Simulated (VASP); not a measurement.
A run of VASP 6.6.1 is set up as follows.

Contents of INCAR:

```
PREC = Accurate ; ENCUT = 520
EDIFF = 1E-6 ; ISMEAR = 0
SIGMA = 0.1 ; LREAL = False
LASPH = True ; NELM = 60
ALGO = Normal ; ISIF = 2
LWAVE = False ; LCHARG = True
LNONCOLLINEAR = True ; MAGMOM = 0 0 0 0 0 0 0 0 0 0 0 0
LORBIT = 11 ; LSORBIT = True
GGA_COMPAT = False ; GGA = PS
LVHAR = True ; NBANDS = 50
```

Contents of KPOINTS:

```
Automatic mesh
0
Gamma
  12 12 6
```

The input POSCAR:

```
GaSb
1.0
    4.3073000000      0.0000000000      0.0000000000
   -2.1536500000      3.7302300000      0.0000000000
    0.0000000000      0.0000000000      7.1061000000
Ga Sb
2 2
Direct
    0.6666700000      0.3333300000      0.5005400000
    0.3333300000      0.6666700000      0.0005400000
    0.6666700000      0.3333300000      0.8743600000
    0.3333300000      0.6666700000      0.3743600000
```

Potentials or basis: VASP PAW PBE potentials, release 64 (Ga_d, Sb).

The run is started by

```console
$ cat potpaw_PBE.64/Ga_d/POTCAR potpaw_PBE.64/Sb/POTCAR > POTCAR
$ mpirun -np 1 vasp_ncl > vasp.out
```

Task: Estimate the pressure.

Result: 0.1 GPa.

Task: Predict the net moment.

Result: 0.00 μB per cell.

Task: What does it give for the largest force?

Result: 0.007 eV/Å.

Moments on the atoms (μB; x, y, z):
```
Ga  0.00 0.00 0.00
Ga  0.00 0.00 0.00
Sb  0.00 0.00 0.00
Sb  0.00 0.00 0.00
```

Caveat: the PAW data sets were made with another functional, which shifts forces and pressure a little.

Time and hardware: the PBEsol single point with spin-orbit coupling behind this (4 atoms in its input) took 57 min of wall time on one MPI rank of Intel Xeon Platinum 8259CL (Skylake/Cascade Lake). The host was shared with other jobs, which can slow a run.
